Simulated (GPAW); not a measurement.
Crystal: BaPbO3.

```xyz
5
Lattice="4.3622 0.0000 0.0000 0.0000 4.3622 0.0000 0.0000 0.0000 4.3622" Properties=species:S:1:pos:R:3 pbc="T T T"
Pb    0.0000    0.0000    0.0000
Ba    2.1811    2.1811    2.1811
O     2.1811    0.0000    0.0000
O     0.0000    0.0000    2.1811
O     0.0000    2.1811    0.0000
```

The cell comes from a database or a generator and needn't be the stable form of this composition.

- Program: GPAW 26.7.0
- Task: relaxation of cell and atoms
- Functional: PBEsol
- Dispersion: D3
- Potentials or basis: PAW data sets generated in the run's folder for this functional
- Cutoff: 800 eV
- Basis: pw
- k mesh: 6 × 6 × 6
- Occupations: fermi-dirac, width 0.05 eV
- Spin: no spin polarisation

At the start: pressure -7.0 GPa; volume 16.60 Å³/atom.

**Question.** Where does the relaxation end?

**Answer.** Over 4 steps the energy falls by 26.6 meV/atom and the volume is 15.49 Å³/atom (-6.7 %); space group Pm-3m (No. 221, to 0.05 Å).

The path:
```tsv
step	energy change (eV)	largest force (eV/Å)	pressure (GPa)	volume (Å³)
1	0.0000	0.0000	-6.97	83.01
2	-0.0214	0.0000	-6.47	82.50
3	-0.1297	0.0000	1.19	76.62
4	-0.1328	0.0000	-0.15	77.44
```

Final structure:
```yaml
crystal:
  lattice:
    - [4.26250, 0.00000, 0.00000]
    - [0.00000, 4.26250, 0.00000]
    - [0.00000, 0.00000, 4.26250]
  atoms:
    - { symbol: Pb, position: [0.00000, 0.00000, 0.00000] }
    - { symbol: Ba, position: [0.50000, 0.50000, 0.50000] }
    - { symbol: O, position: [0.50000, 0.00000, 0.00000] }
    - { symbol: O, position: [0.00000, 0.00000, 0.50000] }
    - { symbol: O, position: [0.00000, 0.50000, 0.00000] }
```

Caveat: the real-space grid changes only in steps as the cell moves; pairwise dispersion overbinds metals, which lowers pressure and volume.

Time and hardware: the PBEsol+D3 cell relaxation behind this (5 atoms in its input) needed 5.7 min on one thread of Arm Neoverse N1. The host was shared with other jobs.
